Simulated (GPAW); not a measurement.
Crystal: Ca.

```xyz
1
Lattice="-2.2400 2.2400 2.2400 2.2400 -2.2400 2.2400 2.2400 2.2400 -2.2400" Properties=species:S:1:pos:R:3 pbc="T T T"
Ca    0.0000    0.0000    0.0000
```

This isn't the form of Ca at room conditions, which is fcc.

| Property | Result |
| --- | --- |
| Program | GPAW 26.7.0 |
| Task | relaxation of cell and atoms |
| Functional | BLYP |
| Potentials or basis | PAW data sets generated in the run's folder for this functional |
| Cutoff | 600 eV |
| Basis | pw |
| k mesh | 8 × 8 × 8 |
| Occupations | fermi-dirac, width 0.05 eV |
| Spin | no spin polarisation |

At the start: pressure -0.8 GPa; volume 44.96 Å³/atom.

Problem. How do energy, volume and symmetry change on relaxing?

Solution. Over 3 steps the energy falls by 6.5 meV/atom and the volume is 42.27 Å³/atom (-6.0 %); space group Im-3m (No. 229, to 0.05 Å).

The path:
```tsv
step	energy change (eV)	largest force (eV/Å)	pressure (GPa)	volume (Å³)
1	0.0000	0.0000	-0.83	44.96
2	-0.0020	0.0000	-0.70	44.51
3	-0.0065	0.0000	0.03	42.27
```

Final structure:
```
Ca
1.0
    -2.19438    2.19438    2.19438
     2.19438   -2.19438    2.19438
     2.19438    2.19438   -2.19438
Ca
1
Direct
  0.00000 0.00000 0.00000
```

Caveat: the real-space grid changes only in steps as the cell moves.

Cost: the BLYP cell relaxation behind this took 29 s of wall time on one thread of AMD EPYC 7R43 (Zen 3). The host was shared with other jobs.
